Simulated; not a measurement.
# GePd (Pnma): relaxation of cell and atoms with PBEsol

Aim: the relaxation of cell and atoms of GePd with PBEsol.

All numbers are computed with an electronic-structure code; they aren't measurements. Logs are shortened: lines on timing, memory, paths and dates and some standing lists are left out, and cuts for length are marked.

**1. The crystal as given**

The structure is orthorhombic, space group Pnma (No. 62). The conventional cell has a = 5.782 Å, b = 3.481 Å, c = 6.259 Å, α = 90.00°, β = 90.00°, γ = 90.00°. Pd (site symmetry m) has 5 Ge at 2.36 to 2.63 Å and 2 Pd at 2.71 Å as nearest neighbours. Around Ge (site symmetry m) lie 5 Pd at 2.36 to 2.63 Å.

**2. Relaxation of cell and atoms, PBEsol**

Input file input.yaml:

```yaml
crystal:
  lattice:
    - [5.782, 0.0, 0.0]
    - [0.0, 3.481, 0.0]
    - [0.0, 0.0, 6.259]
  atoms:
    - { symbol: Pd, position: [0.495, 0.75, 0.334] }
    - { symbol: Pd, position: [0.505, 0.25, 0.666] }
    - { symbol: Pd, position: [0.005, 0.25, 0.834] }
    - { symbol: Pd, position: [0.995, 0.75, 0.166] }
    - { symbol: Ge, position: [0.31, 0.75, 0.925] }
    - { symbol: Ge, position: [0.69, 0.25, 0.075] }
    - { symbol: Ge, position: [0.19, 0.25, 0.425] }
    - { symbol: Ge, position: [0.81, 0.75, 0.575] }
hamiltonian:
  xc: pbesol
  pseudopotentials: { kind: paw }
kpoints:
  mp_grid: { grid: [5, 8, 5] }
scf:
  occupations: { method: fermi_dirac, width: 0.05 }
output:
  forces: true
  stress: true
  eigenvalues: true
relax:
  f_tol: 0.01
  max_steps: 40
  cell: { stress_tol: 0.05 }
```

Potentials or basis: built-in PAW.

Started as:

```bash
dft run input.yaml --threads 4 --pin off --max-ram 11264MiB --backend cpu --events-out ev --progress --plain --runs-dir out
```

Standard output:

```text
Warning: RAYON_NUM_THREADS=4 ignored (pool sized by the plan → 4); use --threads N
Engine: dft, x86_64-unknown-linux-gnu
Pseudopotentials: kind: paw
Pseudopotential: Pd, paw, valence charge 18, recommended cutoff 420 eV (normal), Pd.paw
Pseudopotential: Ge, paw, valence charge 14, recommended cutoff 420 eV (normal), Ge.paw
Functional definition: PBEsol
  exchange = pbesol_x
  correlation = pbesol_c
Crystal: 8 atoms, lattice volume = 125.976 Å³
Basis set: ecut = 420 eV, 2453 PW (Γ), exchange–correlation on 80×48×90 points (8 copies of the dense FFT grid, shifted against one another)
Bands: 77, of which v1, the nominal top of the filled ones, is band 64 counted from 1 (63 counted from 0)
Symmetry: 8 space group operations
Space group: Pnma (ITA 62), of the structure as read, at distance tolerance 5.0e-5 Å
k-points: 45 of 200
Non-local potential: Pd, projectors of the file, l = 0: 2, l = 1: 2, l = 2: 2, l = 3: 1
Non-local potential: Ge, projectors of the file, l = 0: 2, l = 1: 2, l = 2: 3, l = 3: 1
PAW form: soft (Blöchl's): semilocal exchange-correlation on the pseudo side does not see the compensation charge
PAW frozen core: Pd, regenerated for the run's functional, and the local potential with it (the file was generated under x = pbe(κ = 0.804, μ = 0.2195149727645171), c = pbe(β = 0.06672455060314922))
PAW frozen core: Ge, regenerated for the run's functional, and the local potential with it (the file was generated under x = pbe(κ = 0.804, μ = 0.2195149727645171), c = pbe(β = 0.06672455060314922))
PAW one-centre angular grid: Pd, 590 points (default); XC on 64 Gauss nodes
PAW one-centre angular grid: Ge, 590 points (default); XC on 64 Gauss nodes
Initial density: superposition of atomic densities (neutral atoms: chi_scale 0, normalization atom), corrected by the library's trained network
Initial wavefunctions: pseudopotential atomic-orbital guess
Functional: x = pbesol(κ = 0.804, μ = 0.12345679012345678), c = pbesol(β = 0.046)
SCF iter   1: F=—  HF=-44644.002471 eV  |F-HF|=—  |Δ(HF+E_count)|=         —  Δρ=8.02e-3  dr2=8.06e-2  ethr=1.77e-3  ⟨swp⟩=5.8  Hψ=12384  notcnv=0  defer=12
preconditioner: auto → Kerker (q_TF=auto, 2.736 Å⁻¹)  [metal: Δε(μ)=0.026 eV  Ē_g=17.304 eV  σ=0.050 eV  W_gap=0.13  n_scr=42 (ndim 8)  ℏωp=32.4 eV  f_vac=0.000  D(μ)=2.40/eV (n_scr^D=10)]
SCF iter   2: F=—  HF=-44643.987769 eV  |F-HF|=—  |Δ(HF+E_count)|=   1.47e-2  Δρ=3.15e-3  dr2=1.31e-2  ethr=6.29e-5  ⟨swp⟩=2.8  Hψ=6310  notcnv=0  defer=144
SCF iter   3: F=—  HF=-44643.985561 eV  |F-HF|=—  |Δ(HF+E_count)|=   2.21e-3  Δρ=8.02e-4  dr2=6.42e-4  ethr=1.02e-5  ⟨swp⟩=2.0  Hψ=4092  notcnv=0  defer=144
SCF iter   4: F=—  HF=-44643.985441 eV  |F-HF|=—  |Δ(HF+E_count)|=   1.20e-4  Δρ=2.98e-4  dr2=1.25e-4  ethr=5.02e-7  ⟨swp⟩=2.0  Hψ=4251  notcnv=0  defer=144
SCF iter   5: F=—  HF=-44643.985416 eV  |F-HF|=—  |Δ(HF+E_count)|=   2.44e-5  Δρ=9.69e-5  dr2=1.32e-5  ethr=9.73e-8  ⟨swp⟩=2.9  Hψ=6169  notcnv=0  defer=144
SCF iter   6: F=—  HF=-44643.985448 eV  |F-HF|=—  |Δ(HF+E_count)|=   3.20e-5  Δρ=2.20e-5  dr2=6.18e-7  ethr=1.04e-8  ⟨swp⟩=2.0  Hψ=3952  notcnv=0  defer=144
SCF iter   7: F=-44643.985448 eV  HF=-44643.985448 eV  |F-HF|=9.09e-10  |Δ(HF+E_count)|=   2.94e-8  Δρ=4.98e-6  dr2=3.31e-8  ethr=7.81e-11  ⟨swp⟩=8.4  Hψ=12888  notcnv=0
SCF 1 converged in 7 iterations: F = -44643.985448 eV  dr2 = 3.31e-8
relax step   1: F+E_penalty+E_count = -44643.98544842 eV  Δ(F+E_penalty+E_count) = +0.000e0 eV  max|allowed force component| = 2.241e0 eV/Å  Δτ_max = 0.0000 Å  P = +3.848 GPa  Ω = 125.976 Å³  (7 SCF iters, dr2 threshold 1.00e-7 eV, accepted)
Crystal: 8 atoms, lattice volume = 126.059 Å³
Basis set: ecut = 420 eV, 2433 PW (Γ), exchange–correlation on 80×48×90 points (8 copies of the dense FFT grid, shifted against one another)
Initial density: handed on by an earlier stage of this run
Initial wavefunctions: those handed on with the density
iter 1 solved again at ethr=3.09e-4 eV; its pass at ethr=3.10e-3 eV (dr2=3.96e-1 eV) is discarded
SCF iter   1: F=—  HF=-44644.750529 eV  |F-HF|=—  |Δ(HF+E_count)|=         —  Δρ=2.34e-2  dr2=4.02e-1  ethr=3.09e-4  ⟨swp⟩=2.3  Hψ=14619  notcnv=0
preconditioner: auto → Kerker (q_TF=auto, 2.735 Å⁻¹)  [metal: Δε(μ)=0.065 eV  Ē_g=17.366 eV  σ=0.050 eV  W_gap=0.31  n_scr=42 (ndim 8)  ℏωp=32.4 eV  f_vac=0.000  D(μ)=2.65/eV (n_scr^D=10)]
[... 65 lines left out ...]
iter 6 did not close the SCF: its close was put off for the readings that it lacked (scf_convergence_deferred on its scf_iter line)
SCF iter   6: F=-44644.665618 eV  HF=-44644.665618 eV  |F-HF|=7.28e-12  |Δ(HF+E_count)|=  1.46e-11  Δρ=3.43e-8  dr2=3.00e-12  ethr=1.00e-12  ⟨swp⟩=1.0  Hψ=3465  notcnv=0
iter 7 did not close the SCF: its close was put off for the readings that it lacked (scf_convergence_deferred on its scf_iter line)
SCF iter   7: F=-44644.665618 eV  HF=-44644.665618 eV  |F-HF|=0.00e0  |Δ(HF+E_count)|=    0.00e0  Δρ=9.87e-9  dr2=1.62e-13  ethr=1.00e-12  ⟨swp⟩=1.0  Hψ=3465  notcnv=0
iter 8 did not close the SCF: its close was put off for the readings that it lacked (scf_convergence_deferred on its scf_iter line)
SCF iter   8: F=-44644.665618 eV  HF=-44644.665618 eV  |F-HF|=1.46e-11  |Δ(HF+E_count)|=  1.46e-11  Δρ=2.99e-9  dr2=1.19e-14  ethr=1.00e-12  ⟨swp⟩=1.0  Hψ=3465  notcnv=0
SCF iter   9: F=-44644.665618 eV  HF=-44644.665618 eV  |F-HF|=7.28e-12  |Δ(HF+E_count)|=  1.46e-11  Δρ=7.60e-10  dr2=8.74e-16  ethr=1.00e-12  ⟨swp⟩=1.0  Hψ=7110  notcnv=0
SCF 7 converged in 9 iterations: F = -44644.665618 eV  dr2 = 8.74e-16
relax step   7: F+E_penalty+E_count = -44644.66561796 eV  Δ(F+E_penalty+E_count) = -2.171e-4 eV  max|allowed force component| = 6.885e-4 eV/Å  Δτ_max = 0.0000 Å  P = +0.002 GPa  Ω = 126.653 Å³  stress off target by 4.40e-3 GPa  SCF on the basis re-selected at this cell (its energy is not comparable with the rows above)  (9 SCF iters)
basis re-selected at this cell: Δ(F+E_penalty+E_count) = -2.171e-4 eV, ΔP = -0.002 GPa vs the last step (what re-selecting the basis moved, of the pressure what is left beyond the Pulay correction that the steps carried, after the strain that the cell walked since its last selection, with what the two solves' SCF thresholds leave and, on support functions, any second-order correction that the steps lacked; it is no measure of the basis error at this ecutwfc). This SCF's stress stands 4.40e-3 GPa from its target on what of the cell is left free (relax.cell.stress_tol is 5.00e-2 GPa) and its largest allowed force component is 6.89e-4 eV/Å (relax.f_tol is 1.00e-2 eV/Å): within both
SCF converged after 9 iterations
Free energy (F): -44644.665618 eV
Harris-Foulkes:  -44644.665618 eV  (|F-HF|=7.28e-12)
Internal energy: -44644.645260 eV  (E = F + TS)
E sigma→0 (E₀):  -44644.655439 eV
Entropy (-TS):   -0.020358 eV (-2.545 meV/atom)
Fermi energy:    16.394770 eV
--- Per-component energies (eV) ---
  E_band       = -1061.364092
  E_kinetic    = 2506.309754
  E_local      = -16112.095950  (includes V_loc(G=0)·N_el)
  E_nonlocal   = 2553.783181
  E_hartree    = 6835.120013
  E_xc         = -975.651587
  E_vxc        = -1110.417457  (∫ρ·V_xc dr)
  E_paw        = -22654.950675  (= ΣΔE_a)
  E_vpaw       = -2569.185631  (= ΣTr[D̂ρ^β])
  E_aug_tail   = 0.001984  (compensation charges beyond the density's cutoff)
  E_ewald      = -16802.043822
  E_core_change = 4.881841  (= ΣΔE_core)
  E_smearing   = -0.020358  (= −TS)
  E_closure    = -0.000000  (closes the sum)
  Σ components = -44644.665618   (vs F -44644.665618, Δ=0.00e0)
--- Forces (eV/Å), atoms counted from 1 ---
  atom   1  Pd     0.00068851     0.00000000     0.00022426
  atom   2  Pd    -0.00068851    -0.00000000    -0.00022426
  atom   3  Pd    -0.00068851    -0.00000000     0.00022426
  atom   4  Pd     0.00068851     0.00000000    -0.00022426
  atom   5  Ge    -0.00007658     0.00000000    -0.00010523
  atom   6  Ge     0.00007658    -0.00000000     0.00010523
  atom   7  Ge     0.00007658    -0.00000000    -0.00010523
  atom   8  Ge    -0.00007658     0.00000000     0.00010523
  max |Σ_I F_I| component: 4.77e-18 eV/Å
--- Stress (GPa, compression-positive) ---
        0.004401      -0.000000      -0.000000
       -0.000000      -0.002968       0.000000
       -0.000000       0.000000       0.003086
  P = ⅓ Tr σ = 0.0015 GPa (0.015 kbar)
--- Band table (eV; the first three rows and the last of 45) ---
  k-point 0: bands = ["-68.8583", "-68.8524", "-68.8512", "-68.8453", "-34.6820", "-34.6744", "-34.6709", "-34.6709", "-34.6086", "-34.6071", "-34.5962", "-34.5937", "-34.5868", "-34.5855", "-34.5635", "-34.5553", "-8.5641", "-8.5608", "-8.5507", "-8.5451", "-8.5191", "-8.5161", "-8.5136", "-8.5098", "-8.5089", "-8.5077", "-8.5033", "-8.4970", "-8.4960", "-8.4912", "-8.4854", "-8.4836", "-8.4831", "-8.4777", "-8.4774", "-8.4722", "4.0359", "6.3178", "7.1472", "7.8438", "9.8686", "10.1108", "11.1024", "11.3567", "11.4751", "11.5128", "11.6064", "11.7293", "12.0111", "12.1683", "12.4325", "12.4987", "12.5498", "13.0887", "13.1566", "13.1684", "13.4748", "13.5652", "13.5771", "13.6019", "14.0134", "14.7767", "15.0091", "16.2093", "16.7191", "17.1700", "20.1492", "20.3475", "20.3524", "20.4710", "20.9274", "22.3435", "22.5396", "22.6853", "23.3035", "23.7144", "24.9791"]
  k-point 1: bands = ["-68.8579", "-68.8538", "-68.8497", "-68.8457", "-34.6811", "-34.6739", "-34.6719", "-34.6709", "-34.6087", "-34.6075", "-34.5952", "-34.5930", "-34.5876", "-34.5865", "-34.5626", "-34.5559", "-8.5637", "-8.5609", "-8.5501", "-8.5456", "-8.5186", "-8.5160", "-8.5126", "-8.5103", "-8.5102", "-8.5061", "-8.5042", "-8.4971", "-8.4971", "-8.4926", "-8.4847", "-8.4827", "-8.4826", "-8.4781", "-8.4775", "-8.4725", "4.1809", "5.9267", "7.3307", "7.8099", "9.6381", "10.7448", "11.0548", "11.4261", "11.4924", "11.5225", "11.5492", "11.5568", "11.9963", "12.2147", "12.2206", "12.4681", "12.5897", "13.0228", "13.0677", "13.2048", "13.3771", "13.4693", "13.5535", "13.6773", "14.3383", "14.5301", "14.9978", "16.6265", "17.1377", "17.2470", "19.5843", "19.8613", "20.2115", "20.3462", "21.0196", "22.4474", "22.7105", "22.9362", "23.4012", "24.3505", "24.5996"]
  k-point 2: bands = ["-68.8570", "-68.8556", "-68.8480", "-68.8466", "-34.6785", "-34.6753", "-34.6721", "-34.6712", "-34.6088", "-34.6083", "-34.5927", "-34.5912", "-34.5899", "-34.5888", "-34.5602", "-34.5577", "-8.5626", "-8.5615", "-8.5485", "-8.5468", "-8.5171", "-8.5160", "-8.5115", "-8.5112", "-8.5099", "-8.5068", "-8.5030", "-8.4997", "-8.4968", "-8.4951", "-8.4833", "-8.4825", "-8.4811", "-8.4797", "-8.4760", "-8.4738", "4.5993", "5.2304", "7.5576", "7.7136", "9.8705", "10.5267", "11.2234", "11.2351", "11.5721", "11.5943", "11.6148", "11.6182", "12.0032", "12.2116", "12.3022", "12.3433", "12.6091", "12.8502", "13.0960", "13.1547", "13.2834", "13.4040", "13.4874", "13.8470", "14.1958", "14.4964", "15.4525", "16.5075", "17.5514", "18.0280", "18.6136", "19.1163", "20.0692", "20.5969", "21.6631", "22.1600", "22.8204", "23.1852", "23.9464", "24.1745", "24.2455"]
  k-point 44: bands = ["-68.8522", "-68.8522", "-68.8504", "-68.8504", "-34.6597", "-34.6597", "-34.6536", "-34.6536", "-34.6380", "-34.6380", "-34.6171", "-34.6171", "-34.5777", "-34.5777", "-34.5753", "-34.5753", "-8.5494", "-8.5494", "-8.5489", "-8.5489", "-8.5202", "-8.5202", "-8.5167", "-8.5167", "-8.5012", "-8.5012", "-8.4988", "-8.4988", "-8.4833", "-8.4833", "-8.4825", "-8.4825", "-8.4767", "-8.4767", "-8.4761", "-8.4761", "7.0422", "7.0422", "7.1870", "7.1870", "10.0845", "10.0845", "10.5660", "10.5660", "11.5660", "11.5660", "11.7550", "11.7550", "12.1299", "12.1299", "12.3406", "12.3406", "12.8982", "12.8982", "13.2086", "13.2086", "13.5416", "13.5416", "13.6799", "13.6799", "14.1261", "14.1261", "14.1864", "14.1864", "17.9319", "17.9319", "18.7217", "18.7217", "19.3611", "19.3611", "20.2757", "20.2757", "21.2730", "21.2730", "22.4714", "22.4714", "23.7839"]
--- Relaxed structure (6 steps of the walk, 6 accepted, 1 SCFs on fresh bases) ---
  F+E_penalty+E_count = -44644.66561796 eV   max|allowed force component| = 6.885e-4 eV/Å   (the final SCF, on the basis selected at the relaxed cell)
  cell:  # Å, volume = 126.6532 Å³
    - [5.790597720317797, 1.8170511304350889e-32, -2.2880218143720952e-32]
    - [1.1650903342921943e-32, 3.4894569237683353, 1.1178547489321463e-33]
    - [-2.524870448933743e-32, 2.0099548616967263e-33, 6.268085117029618]
  atoms:
    - { symbol: Pd, position: [0.49500216829040056, 0.7499999999999999, 0.31022342230791106] }
    - { symbol: Pd, position: [0.5049978317095994, 0.24999999999999997, 0.6897765776920891] }
    - { symbol: Pd, position: [0.004997831709599429, 0.24999999999999997, 0.8102234223079109] }
    - { symbol: Pd, position: [0.9950021682904004, 0.7499999999999999, 0.18977657769208905] }
    - { symbol: Ge, position: [0.31449243266967924, 0.7499999999999999, 0.9236437609710509] }
    - { symbol: Ge, position: [0.6855075673303207, 0.24999999999999997, 0.0763562390289492] }
    - { symbol: Ge, position: [0.18550756733032078, 0.24999999999999997, 0.42364376097105083] }
    - { symbol: Ge, position: [0.8144924326696793, 0.7499999999999999, 0.5763562390289492] }
```

It took 25 s on 4 threads of Intel Xeon 6975P-C (Granite Rapids), shared host; peak memory 0.82 GiB.

Results:

```yaml
Free_energy: -44644.6656 eV
Relaxed_volume: 15.83 Å³/atom
Relaxed_cell: a = 5.791 Å, b = 3.489 Å, c = 6.268 Å, α = 90.00°, β = 90.00°, γ = 90.00°
Space_group_after_relaxing_to_0.05_Å: Pnma (No. 62)
Energy_gained_by_relaxing: 85.0 meV/atom
Ionic_steps: 7
Pressure_after_relaxing: 0.0 GPa
Band_gap_on_the_k_mesh: none (metal or under the smearing width)
```

The path:
```csv
step,energy change (eV),largest force (eV/Å),volume (Å³)
1,0.0000,2.2517,125.98
2,-0.6467,0.3568,126.06
3,-0.6751,0.1245,126.74
4,-0.6785,0.0217,126.06
5,-0.6799,0.0097,126.72
6,-0.6800,0.0007,126.65
7,-0.6802,0.0007,126.65
```

Final structure:
```
Pd Ge
1.0
     5.79060    0.00000    0.00000
     0.00000    3.48946    0.00000
     0.00000    0.00000    6.26809
Pd Ge
4 4
Direct
  0.49500 0.75000 0.31022
  0.50500 0.25000 0.68978
  0.00500 0.25000 0.81022
  0.99500 0.75000 0.18978
  0.31449 0.75000 0.92364
  0.68551 0.25000 0.07636
  0.18551 0.25000 0.42364
  0.81449 0.75000 0.57636
```

Caveat: the plane-wave basis is chosen anew once the cell has moved, so the energies of steps on either side of that aren't comparable; the PAW data sets come from PBE, with cores solved anew for the run's functional, which leaves a small shift of forces and pressure. Zero-point motion and thermal expansion aren't in these numbers.
